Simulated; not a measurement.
Crystal: Li2O.

```xyz
3
Lattice="0.0000 2.3269 2.3269 2.3269 0.0000 2.3269 2.3269 2.3269 0.0000" Properties=species:S:1:pos:R:3 pbc="T T T"
O     0.0000    0.0000    0.0000
Li    1.1634    1.1634    1.1634
Li    3.4903    3.4903    3.4903
```

The cell comes from a database or a generator and needn't be the stable form of this composition.

- Program: an electronic-structure code
- Task: relaxation of cell and atoms
- Functional: PBEsol
- Dispersion: D3(BJ)
- Potentials or basis: built-in PAW
- Cutoff: 420 eV (not typed: the program's choice for these potentials)
- k mesh: 10 × 10 × 10
- Occupations: fermi-dirac, width 0.05 eV
- Spin: no spin polarisation

At the start: volume 8.40 Å³/atom.

**Question.** Where does the relaxation end?

**Answer.** It ends after 8 steps and the volume is 7.57 Å³/atom (-9.8 %); space group Fm-3m (No. 225, to 0.05 Å).

The path:
```tsv
step	energy change (eV)	largest force (eV/Å)	volume (Å³)
1	0.0000	0.0000	25.20
2	-0.0371	0.0000	24.37
3	-0.0708	0.0000	22.61
4	-0.0705	0.0000	22.83
5	-0.0706	0.0000	22.81
6	-0.0658	0.0000	22.81
7	-0.0662	0.0000	22.72
8	-0.0658	0.0000	22.72
```

Final structure:
```cif
data_structure
_symmetry_space_group_name_H-M 'P 1'
_symmetry_Int_Tables_number 1
_cell_length_a 3.1790
_cell_length_b 3.1790
_cell_length_c 3.1790
_cell_angle_alpha 60.000
_cell_angle_beta 60.000
_cell_angle_gamma 60.000
_cell_volume 22.72
loop_
_atom_site_label
_atom_site_type_symbol
_atom_site_fract_x
_atom_site_fract_y
_atom_site_fract_z
_atom_site_occupancy
O1 O 0.00000 0.00000 0.00000 1
Li1 Li 0.25000 0.25000 0.25000 1
Li2 Li 0.75000 0.75000 0.75000 1
```

Caveat: the plane-wave basis is chosen anew once the cell has moved, so the energies of steps on either side of that aren't comparable; the pressure holds a Pulay correction of +0.6 GPa for the finite cutoff; the PAW data sets come from PBE, with cores solved anew for the run's functional, which leaves a small shift of forces and pressure.

Cost: the PBEsol+D3(BJ) cell relaxation behind this (3 atoms in its input) took 2 s of wall time on 2 threads of Intel Xeon 6975P-C (Granite Rapids), with a peak memory of 0.42 GiB. The command was `dft run input.yaml --threads 2 --pin off --max-ram 5632MiB --backend cpu --events-out ev --progress --plain --runs-dir out`. The host was shared, so the time is rough. The program was a development build.
